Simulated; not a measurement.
NiS (Millerite):

```
Ni S
1.0
     4.80950    2.77677    1.04997
    -4.80950    2.77677    1.04997
     0.00000   -5.55353    1.04997
Ni S
3 3
Direct
  0.26362 0.00019 0.00019
  0.00019 0.00019 0.26362
  0.00019 0.26362 0.00019
  0.39160 0.72880 0.72880
  0.72880 0.72880 0.39160
  0.72880 0.39160 0.72880
```

Base run:

| Property | Result |
| --- | --- |
| Program | unnamed code |
| Functional | PBEsol |
| Potentials or basis | all-electron LAPW, scalar-relativistic |
| Cutoff | 280 eV (chosen from the basis error) |
| Basis error allowed | 0.002 eV/atom |
| k mesh | 9 × 9 × 9 |
| Occupations | fermi-dirac, width 0.05 eV |
| Spin | collinear spin, ferromagnetic start |
| Starting moments | [1.0, 1.0, 1.0, 0.0, 0.0, 0.0] μB |

Its results: pressure -7.9 GPa; net moment 0.00 μB per cell; largest force 0.181 eV/Å.

Q: The run is repeated on the same cell with these changes: functional from PBEsol to r2SCAN. What comes out?

A: Pressure -4.0 GPa; net moment 0.00 μB per cell; largest force 0.213 eV/Å.

Caveats: the starting moments weren't kept.

Wall-clock times with 6 atoms in the input: PBEsol band structure, 10 min; r2SCAN band structure, 10 min. They ran on 4 threads of AMD EPYC (Zen 3). Each time covers all that its run computed. The hosts were shared, and the program was a development build.
